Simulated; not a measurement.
Ba3V2O8: field gradients at two levels of theory

Cell: an entry of the Crystallography Open Database (COD), ions relaxed with PBE at fixed cell.

Space group R-3m:H (No. 166); a = 5.7624, c = 21.2874 Å, γ = 120.00°.

| site | Wyckoff | site symmetry | x | y | z |
| --- | --- | --- | --- | --- | --- |
| Ba1 | 3a | -3m | 0.0000 | 0.0000 | 0.0000 |
| Ba2 | 6c | 3m | 0.0000 | 0.0000 | 0.7948 |
| V | 6c | 3m | 0.0000 | 0.0000 | 0.5929 |
| O6 | 6c | 3m | 0.0000 | 0.0000 | 0.6731 |
| O8 | 18h | .m | 0.1624 | 0.3247 | 0.5655 |

One atom of each set is listed; the run and its k-mesh use a cell of 13 atoms with edges of 7.84, 7.84, 7.84 Å.

First run. Computed with an electronic-structure code: DFT, PBE, plane waves and PAW, scalar-relativistic, 420 eV cutoff, Γ-centred 5×5×5 k-points, Fermi–Dirac smearing 0.02 eV.

```csv
site,V_zz (10²¹ V/m²),η
Ba1,-20.5,0.00
Ba2,-10.45,0.00
V,-0.92,0.00
O6,0.56,0.00
O8,-1.73,0.15
```

Second run. The same atoms and settings, except that the functional is r2SCAN and the cutoff is 500 eV.

(1) Given the first result, estimate the second.

Results:

(1) 

```tsv
site	V_zz	η	change of V_zz
Ba1	-21.3	0.00	-0.80
Ba2	-10.74	0.00	-0.29
V	-0.92	0.00	0.00
O6	0.71	0.00	+0.15
O8	-1.85	0.37	-0.12
```

The largest change of V_zz is on Ba1, from -20.5 to -21.3. In per cent, |V_zz| changes by +3 to +4 on Ba, 0 on V, +7 to +27 on O (all sites that start above 0.5). Where |V_zz| stays above 0.1, η moves most on O8, from 0.15 to 0.37.

Without spin–orbit coupling (the program notes it for Ba) the gradients can shift by some per cent, and by up to a factor of two, as the program warns.
For the second run: The largest force is 0.4 eV/Å, so the atoms aren't at the calculated equilibrium and relaxing them would move these values.

Run times: of two timed runs behind this (inputs of 13 atoms), the shorter needed 30 s of wall time and the longer 57 s, on one thread of Intel Xeon 6975P-C (Granite Rapids). Launch command: `dft run input.yaml --threads 1 --pin off --max-ram 2560MiB --backend cpu --events-out ev --progress --plain --runs-dir out`. The hosts were shared with other jobs. The program was a development build.
